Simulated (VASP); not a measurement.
Wanted: the native input for a VASP 6.6.1 run.

| Property | Result |
| --- | --- |
| Task | band structure |
| Functional | LDA |
| Potentials or basis | VASP PAW LDA potentials, release 64 (P, W_sv) |
| Cutoff | 520 eV |
| k mesh | 12 × 12 × 8 |
| Occupations | methfessel-paxton, width 0.1 eV |
| Spin | no spin polarisation |
| Further INCAR settings | ALGO = Normal; EDIFF = 1e-06; NBANDS = 33 |

The structure of P2W lies in POSCAR:

```
P2W                                     
1.0
    1.5761567444     -5.5677125937      0.0000000000
    1.5761567444      5.5677125937      0.0000000000
    0.0000000000      0.0000000000      4.9560510856
  P               W             
     4     2
Direct
     0.5701372618226079    0.4298627381773922    0.1171639430585423
     0.4298627381773922    0.5701372618226079    0.6171639430585423
     0.7029190471508829    0.2970809528491171    0.7995064758495034
     0.2970809528491171    0.7029190471508829    0.2995064758495035
     0.9069092116710595    0.0930907883289404    0.0003295810919559
     0.0930907883289404    0.9069092116710595    0.5003295810919559
```

One way to write it, as run:

INCAR

```
  ALGO = Normal
  EDIFF = 1E-6
  ENCUT = 520
  GGA = CA
  ISIF = 2
  ISMEAR = 1
  KPAR = 4
  LASPH = True
  LCHARG = False
  LMAXMIX = 4
  LREAL = False
  LWAVE = False
  NBANDS = 33
  NELM = 80
  PREC = Accurate
  SIGMA = 0.1
```

KPOINTS

```
k-points
0
Gamma
  12 12 8
```

KPOINTS_OPT

```
explicit points
258
Reciprocal
 0.0000000000  0.0000000000  0.0000000000 1
 0.0192933311  0.0192933311  0.0000000000 1
 0.0385866621  0.0385866621  0.0000000000 1
 0.0578799932  0.0578799932  0.0000000000 1
 0.0771733242  0.0771733242  0.0000000000 1
 0.0964666553  0.0964666553  0.0000000000 1
[... 250 lines left out ...]
-0.5000000000  0.5000000000  0.5277028300 1
-0.5000000000  0.5000000000  0.4722971700 1
```

Potentials or basis: VASP PAW LDA potentials, release 64 (P, W_sv).

Command:

```bash
$ cat potpaw_LDA.64/P/POTCAR potpaw_LDA.64/W_sv/POTCAR > POTCAR
$ mpirun -np 4 vasp_std > vasp.out
```

It gave:

```json
{
  "Pressure": "-3.0 GPa",
  "Largest force": "0.106 eV/Å",
  "Band gap along the path": "none (metal or under the smearing width)"
}
```

Caveat: spin-orbit coupling is left out, which moves the levels of the heavy elements.

Wall time 5 min on 4 MPI ranks on Intel(R) Xeon(R) 6975P-C (Granite Rapids) (shared host), peak memory 0.83 GiB a rank.
